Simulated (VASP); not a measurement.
Runs of VASP 6.6.1 on Mn3AgN. The structure is cubic, space group Pm-3m (No. 221). Conventional cell: a = 4.020 Å, b = 4.020 Å, c = 4.020 Å, α = 90.00°, β = 90.00°, γ = 90.00°. Ag (site symmetry m-3m) has 12 Mn at 2.84 Å as nearest neighbours. Mn (site symmetry 4/mmm) has 2 N at 2.01 Å as nearest neighbours. N (site symmetry m-3m) is surrounded by 6 Mn at 2.01 Å. 

| level | moment (μB) |
| --- | --- |
| BLYP | 9.64 |
| revPBE | (b) |
| PBE | 9.91 |
| PBEsol | 9.78 |
| TB-mBJ | (a) |

Alike in all rows: task band structure; potentials or basis VASP PAW PBE potentials, release 64 (Ag, Mn_pv, N); spin collinear, ferromagnetic start; cell as given; k mesh 5 × 5 × 5; cutoff (eV) 520; smearing fermi-dirac 0.05 eV.

Question: Estimate the missing entries.

Answer: (a) 10.36; (b) 10.03.

Caveats: only a ferromagnetic start was run, and an antiferromagnetic order may lie lower in energy.

Cost: 5 timed runs behind this (inputs of 5 atoms) took 1.9 to 3.4 min of wall time each (median 2 min), on one MPI rank of AMD EPYC 9R45 (Zen 5). The hosts were shared, so the times are rough.
